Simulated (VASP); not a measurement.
CdCl2 under changes of volume

One of the cells (25.401 Å³/atom); the others are scaled copies at fixed shape and fractional positions:

```xyz
3
Lattice="1.9377 1.1188 5.8585 -1.9377 1.1188 5.8585 0.0000 -2.2375 5.8585" Properties=species:S:1:pos:R:3 pbc="T T T"
Cd    0.0000    0.0000    0.0000
Cl    0.0000    0.0000   13.1817
Cl    0.0000    0.0000    4.3939
```

- Program: VASP 6.6.1
- Functional: PBEsol
- Potentials or basis: VASP PAW PBE potentials, release 64 (Cd, Cl)
- Cutoff: 520 eV
- k mesh: 8 × 8 × 8
- Occupations: fermi-dirac, width 0.05 eV
- Spin: no spin polarisation

```tsv
volume (Å³/atom)	energy over the lowest point (meV/atom)	pressure (GPa)	gap on the mesh (eV)	largest force (eV/Å)
23.409	6.90	2.3	3.49	0.132
23.907	1.57	1.0	3.42	0.016
24.405	0.00	-0.1	3.34	0.152
25.401	?	?	?	?
25.899	13.79	-2.8	3.13	0.495
26.397	23.43	-3.5	3.07	0.591
```

Task: What does the run at 25.401 Å³/atom give?

Result: Energy over the lowest point 6.46 meV/atom; pressure -2.0 GPa; gap on the mesh 3.20 eV; largest force 0.390 eV/Å.

Worked out: A Birch-Murnaghan fit of order 3 (a polynomial in V^(-2/3)) to the other rows has its minimum at 24.38 Å³/atom with B0 = V·E''(V) = 53 GPa and B' = 4.9 at fixed shape and positions, which overstates the stiffness. It gives 6.47 meV/atom at 25.401 Å³/atom, against the run's 6.46, and -dE/dV = -2.0 GPa, against -2.0. A straight line through the other rows of the gap, of slope -3.53 eV per unit of ln V, gives 3.20 eV, against the run's 3.20.

Energies are extrapolated to zero smearing.

Caveats: the PAW data sets were made with another functional, which shifts forces and pressure a little; the cell's inner coordinates are idealised or old, which leaves forces on the atoms.

A mesh can miss the band edges. Spin-orbit coupling on Cd is left out.

Time and hardware: 6 timed runs behind this (PBEsol equation of state; inputs of 3 atoms) needed 2.3 to 2.9 min of wall time each (median 2.5 min), on one MPI rank of Intel Xeon Platinum 8559C (Emerald Rapids). Launch command: `mpirun -np 1 vasp_std > vasp.out`. The hosts were shared, so the times are rough.
